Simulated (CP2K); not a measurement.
MnS under changes of volume

One of the cells (17.667 Å³/atom); the others are scaled copies at fixed shape and fractional positions:

```
Mn S
1.0
     3.68332    0.00000    0.00000
     1.84166    3.18985    0.00000
     1.84166    1.06328    3.00742
Mn S
1 1
Direct
  0.00000 0.00000 0.00000
  0.50000 0.50000 0.50000
```

- Program: CP2K 2026.2
- Functional: PBE
- Potentials or basis: GTH_POTENTIALS Mn GTH-PBE-q15; POTENTIAL_UZH S GTH-PBE-q6; TZVP-MOLOPT-SR-GTH, TZVP-MOLOPT-PBE-GTH basis
- Density cutoff: 6803 eV
- k mesh: 9 × 9 × 9
- Occupations: fermi-dirac, width 0.05 eV
- Spin: collinear spin, ferromagnetic start
- Starting moments: [4.0, 0.0] μB

```tsv
volume (Å³/atom)	energy over the lowest point (meV/atom)	pressure (GPa)	moment (μB per cell)
16.607	4.44	2.3	4.67
16.961	0.72	0.9	4.72
17.314	0.00	-0.3	4.77
17.667	1.96	-1.5	4.81
18.021	6.44	-2.6	4.84
18.374	?	?	?
18.727	22.59	-4.6	4.90
```

Q: What does the run at 18.374 Å³/atom give?

A: Energy over the lowest point 13.33 meV/atom; pressure -3.7 GPa; moment 4.87 μB per cell.

Worked out: A Birch-Murnaghan fit of order 3 (a polynomial in V^(-2/3)) to the other rows has its minimum at 17.23 Å³/atom with B0 = V·E''(V) = 61 GPa (rough, since the energies scatter). It gives 13.40 meV/atom at 18.374 Å³/atom, against the run's 13.33, and -dE/dV = -3.7 GPa, against -3.7. A parabola through the other rows of the moment, of slope 0.0783 μB per Å³/atom there, gives 4.87 μB, against the run's 4.87.

Energies are extrapolated to zero smearing.

Caveats: the basis of atomic orbitals isn't converged, which shifts pressures, moduli and gaps; a cell with one magnetic atom can't hold antiferromagnetic order, which such compounds often take.

Timing: 7 timed runs behind this (PBE single point; inputs of 2 atoms) needed 54 to 80 s of wall time each (median 62 s), on 2 threads of Arm Neoverse V2. Launch command: `OMP_NUM_THREADS=2 cp2k.psmp -i mns_eos.inp -o mns_eos.out`. The hosts were shared with other jobs.
